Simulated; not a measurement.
The system is YbMn2Sb2.

```
Yb Sb Mn
1.0
     4.52200    0.00000    0.00000
    -2.26100    3.91617    0.00000
     0.00000    0.00000    7.43900
Yb Sb Mn
1 2 2
Direct
  0.00000 0.00000 0.00000
  0.66667 0.33333 0.74000
  0.33333 0.66667 0.26000
  0.66667 0.33333 0.38000
  0.33333 0.66667 0.62000
```

Base run:

```yaml
Program: an electronic-structure code
Functional: PBE
Potentials_or_basis: built-in PAW
Cutoff: "420 eV (not typed: the program's choice for these potentials)"
k_mesh: 7 × 7 × 4
Occupations: fermi-dirac, width 0.05 eV
Spin: collinear spin, ferrimagnetic start
Starting_moments: "[1.0, 0.0, 0.0, -2.0, 4.0] μB"
```

Its results: band gap on the k mesh none (metal or under the smearing width); pressure -2.2 GPa; largest force 0.211 eV/Å.

**Question.** The run is repeated on the same cell with these changes: spin from collinear spin, ferrimagnetic start to no spin polarisation. What comes out?

**Answer.** Band gap on the k mesh none (metal or under the smearing width); pressure -11.4 GPa; largest force 1.218 eV/Å.

Caveats: without U or exact exchange the f levels are misplaced, which can close gaps and shift moments and volumes; spin-orbit coupling is left out, which moves the levels of the heavy elements (some runs); forces of over 1 eV/Å show positions far from the minimum, so gaps and moduli don't describe the material at rest (some runs).

Timing: of two timed runs behind this (PBE single point; inputs of 5 atoms), the shorter took 27 s of wall time and the longer 51 s, on 2 threads of Arm Neoverse V1. Launch command: `dft run input.yaml --threads 2 --pin off --max-ram 5632MiB --backend cpu --events-out ev --progress --plain --runs-dir out`. The hosts were shared with other jobs. The program was a development build.
